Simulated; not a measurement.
Input and command of a calculation (plane waves; scalar-relativistic PAW potentials unless the input names others):

```yaml
crystal:
  lattice:
    - [2.6941149692, -4.48737182, 0.1270976747]
    - [2.7383845082, 4.5129518735, -0.1897045063]
    - [-0.102636797, -0.3000999868, 8.1288071328]
  atoms:
    - { symbol: Cd, position: [0.8666537472, 0.1438200553, 0.0036718524] }
    - { symbol: Cd, position: [0.121006741, 0.8160699228, 0.5120980427] }
    - { symbol: Te, position: [0.1136737417, 0.8179777673, 0.8626086213] }
    - { symbol: Te, position: [0.8986657701, 0.2221322546, 0.3716214836] }
basis:
  ecutwfc: "33.1 Ry"
kpoints:
  mp_grid: { grid: [3, 3, 1] }
hamiltonian:
  xc: pbe
scf:
  occupations: { method: gaussian, width: 0.05 }
output:
  forces: true
  eigenvalues: true
  stress: true
```

```bash
dft run input.yaml --threads 2 --pin off --max-ram 5120MiB --backend cpu --events-out ev --progress --plain --runs-dir out
```

Abridged log:
```
Basis set: ecut = 450.34844237 eV, 4303 PW (Γ), exchange–correlation on 80×80×120 points (8 copies of the dense FFT grid, shifted against one another)
Bands: 44, of which v1, the nominal top of the filled ones, is band 36 counted from 1 (35 counted from 0)
Symmetry: 1 space group operations
k-points: 5 of 9 (time reversal used)
SCF iter   1: F=—  HF=-30469.385454 eV  |F-HF|=—  |Δ(HF+E_count)|=         —  Δρ=2.19e-3  dr2=2.05e-2  ethr=1.77e-3  ⟨swp⟩=7.0  Hψ=886  notcnv=0  defer=3
SCF iter   2: F=—  HF=-30469.384237 eV  |F-HF|=—  |Δ(HF+E_count)|=   1.22e-3  Δρ=1.18e-3  dr2=6.05e-3  ethr=2.85e-5  ⟨swp⟩=2.0  Hψ=352  notcnv=0  defer=11
SCF iter   3: F=—  HF=-30469.385150 eV  |F-HF|=—  |Δ(HF+E_count)|=   9.13e-4  Δρ=4.08e-4  dr2=6.38e-4  ethr=8.40e-6  ⟨swp⟩=2.0  Hψ=315  notcnv=0  defer=1
automatic band count: iteration 3 solves 42 bands in place of 44: the levels show a gap, and the empty bands left out lie too high to hold charge; the band table lists the bands solved (type scf.n_extra_bands for more)
SCF iter   4: F=—  HF=-30469.385502 eV  |F-HF|=—  |Δ(HF+E_count)|=   3.51e-4  Δρ=1.66e-4  dr2=1.36e-4  ethr=8.86e-7  ⟨swp⟩=2.0  Hψ=289  notcnv=0  defer=1
SCF iter   5: F=—  HF=-30469.385651 eV  |F-HF|=—  |Δ(HF+E_count)|=   1.49e-4  Δρ=8.43e-5  dr2=2.87e-5  ethr=1.89e-7  ⟨swp⟩=2.2  Hψ=304  notcnv=0  defer=1
SCF iter   6: F=—  HF=-30469.385646 eV  |F-HF|=—  |Δ(HF+E_count)|=   4.76e-6  Δρ=2.41e-5  dr2=2.00e-6  ethr=3.98e-8  ⟨swp⟩=2.0  Hψ=347  notcnv=0  defer=1
SCF iter   7: F=—  HF=-30469.385649 eV  |F-HF|=—  |Δ(HF+E_count)|=   2.99e-6  Δρ=1.01e-5  dr2=2.86e-7  ethr=2.78e-9  ⟨swp⟩=2.0  Hψ=347  notcnv=0  defer=1
SCF iter   8: F=-30469.385649 eV  HF=-30469.385649 eV  |F-HF|=3.88e-8  |Δ(HF+E_count)|=   3.08e-7  Δρ=3.36e-6  dr2=3.28e-8  ethr=1.39e-10  ⟨swp⟩=10.0  Hψ=856  notcnv=0
SCF 1 converged in 8 iterations: F = -30469.385649 eV  dr2 = 3.28e-8
SCF converged after 8 iterations
Free energy (F): -30469.385649 eV
Harris-Foulkes:  -30469.385649 eV  (|F-HF|=3.88e-8)
Internal energy: -30469.385645 eV  (E = F + TS)
E sigma→0 (E₀):  -30469.385647 eV
Entropy (-TS):   -0.000004 eV (-0.001 meV/atom)
Fermi energy:    3.359344 eV
--- Forces (eV/Å), atoms counted from 1 ---
  atom   1  Cd     0.17543293     0.47709827     0.47184767
  atom   2  Cd     0.06066857     0.16050287    -0.20116560
  atom   3  Te     0.09786819    -0.62843083    -0.05111061
  atom   4  Te    -0.33397057    -0.00914938    -0.21960268
--- Stress (GPa, compression-positive) ---
       -2.767529      -0.648367       0.124841
       -0.648367      -2.589153       1.005967
        0.124841       1.005967      -4.504943
  P = ⅓ Tr σ = -3.2872 GPa (-32.872 kbar)
```

Apart from outputs and empty bands, the input differs from a reference run on usual settings in kpoints.mp_grid.grid: [8, 8, 4] → [3, 3, 1]; basis.ecutwfc: 420 → "33.1 Ry". The reference, at the same geometry (not necessarily relaxed), gave pressure -3.38 GPa, largest force 0.623 eV/Å, gap on the mesh 0.23 eV. This run converged in 8 SCF iterations (reference: 8) with an energy at zero smearing 12.14 meV/atom below the reference's, pressure -3.29 GPa, largest force 0.694 eV/Å, gap on the mesh 0.27 eV. Its k mesh is looser than usual, and the result moved.

The run took 2.2 s on 2 threads of Intel(R) Xeon(R) Processor @ 2.70GHz, with other jobs on the host, peak memory 0.46 GiB.